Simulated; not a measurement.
Runs of the program on SnSe. Symmetry: Fm-3m, No. 225, cubic system. Conventional cell: a = 6.020 Å, b = 6.020 Å, c = 6.020 Å, α = 90.00°, β = 90.00°, γ = 90.00°. Sn (site symmetry m-3m) is surrounded by 6 Se at 3.01 Å. Se (site symmetry m-3m) is surrounded by 6 Sn at 3.01 Å. Measurements of this composition are mostly on another form, of space group No. 62.

```csv
task,level,potentials or basis,spin,cell,k mesh,cutoff (eV),smearing,scf algorithm,other functionals evaluated on the density,basis error allowed,other keys,mesh quality,gap on the mesh (eV),pressure (GPa)
single point,PBE,"all-electron LAPW, scalar-relativistic",off,as given,4 × 4 × 4,164,fermi-dirac 0.02 eV,-,-,0.003 eV/atom,-,coarse,0.57,(a)
elastic constants,PBE-LYP,"all-electron LAPW, point nuclei",off,as given,6 × 6 × 6,207,fermi-dirac 0.001 eV,direct_min,-,0.001 eV/atom,scf.algorithm = direct_min; scf.occupations.method = fermi_dirac; …,not flagged,0.38,4.7
single point,revPBE-LDA,"all-electron LAPW, point nuclei","collinear, ferromagnetic start",as given,8 × 8 × 8,190,tetrahedron,-,"PBE, BLYP, RPBE",0.001 eV/atom,-,not flagged,0.23,8.1
single point,PBE,"all-electron LAPW, scalar-relativistic",off,"atoms moved at random, drawn with an rms of 0.05 Å",8 × 8 × 8,199,fermi-dirac 0.05 eV,-,-,0.001 eV/atom,-,not flagged,0.57,1.0
band structure,BLYP+D4,"all-electron LAPW, relativistic spinors","SOC, no magnetisation",as given,6 × 6 × 6,190,fixed,-,-,0.001 eV/atom,-,not flagged,0.44,0.4
single point,PBE,"all-electron LAPW, scalar-relativistic",off,as given,8 × 8 × 8,190,fermi-dirac 0.05 eV,-,-,0.001 eV/atom,-,not flagged,(b),(c)
```

**Question.** Fill in the values left out.

**Answer.** (a) -0.4; (b) 0.58; (c) 0.9.

Caveats: some runs use coarse meshes; spin-orbit coupling is left out, which moves the levels of the heavy elements (some runs); the cell is more than 3 GPa from zero pressure, which shifts response properties (some runs); with tetrahedron occupations forces and stress needn't match the slope of the energy (some runs); the starting moments weren't kept (some runs); the mesh misses the band edges, which the band path finds closer together (some runs).

A k mesh can miss the band edges, and rows without SOC leave out spin-orbit coupling on Se, Sn.

Wall time of the runs with 2 atoms in the input: PBE single point (3 runs), 1.9 to 61 s each; revPBE-LDA single point, 21 s; BLYP+D4 band structure with spin-orbit coupling, 62 s; PBE-LYP elastic-constant run, 97 s. They ran on one thread of Arm Neoverse V1 or Arm Neoverse V2. Launch command: `dft run input.yaml --threads 1 --pin off --max-ram 2560MiB --backend cpu --events-out ev --progress --plain --runs-dir out`. This isn't a like-for-like benchmark. The hosts were shared, and the program was a development build.
